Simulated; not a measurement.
Crystal: Ag.

```xyz
1
Lattice="-1.6557 1.6557 1.6557 1.6557 -1.6557 1.6557 1.6557 1.6557 -1.6557" Properties=species:S:1:pos:R:3 pbc="T T T"
Ag    0.0000    0.0000    0.0000
```

This isn't the form of Ag at room conditions, which is fcc.

| Quantity | Value |
| --- | --- |
| Program | unnamed code |
| Task | relaxation of cell and atoms |
| Functional | RPBE |
| Dispersion | D3(BJ) |
| Potentials or basis | built-in PAW |
| Cutoff | 420 eV (not typed: the program's choice for these potentials) |
| k mesh | 11 × 11 × 11 |
| Occupations | fermi-dirac, width 0.05 eV |
| Spin | no spin polarisation |

At the start: volume 18.15 Å³/atom.

Q: How do energy, volume and symmetry change on relaxing?

A: It ends after 6 steps and the volume is 14.23 Å³/atom (-21.6 %); space group Im-3m (No. 229, to 0.05 Å).

The path:
| step | energy change (eV) | largest force (eV/Å) | volume (Å³) |
| --- | --- | --- | --- |
| 1 | 0.0000 | 0.0000 | 18.15 |
| 2 | -0.3792 | 0.0000 | 15.63 |
| 3 | -0.4209 | 0.0000 | 13.40 |
| 4 | -0.4594 | 0.0000 | 14.26 |
| 5 | -0.4594 | 0.0000 | 14.23 |
| 6 | -0.4571 | 0.0000 | 14.23 |

Final structure:
```
CELL_PARAMETERS angstrom
-1.52659 1.52659 1.52659
1.52659 -1.52659 1.52659
1.52659 1.52659 -1.52659
ATOMIC_POSITIONS crystal
Ag 0.00000 0.00000 0.00000
```

Caveat: the volume moved by over 15 %; the plane-wave basis is chosen anew once the cell has moved, so the energies of steps on either side of that aren't comparable; pairwise dispersion overbinds metals, which lowers pressure and volume; the PAW data sets come from PBE, with cores solved anew for the run's functional, which leaves a small shift of forces and pressure.

Time and hardware: the RPBE+D3(BJ) cell relaxation behind this took 3.3 s on 2 threads of Arm Neoverse V1, with a peak memory of 0.27 GiB. Command: `dft run input.yaml --threads 2 --pin off --max-ram 5632MiB --backend cpu --events-out ev --progress --plain --runs-dir out`. The host was shared, and the program was a development build.
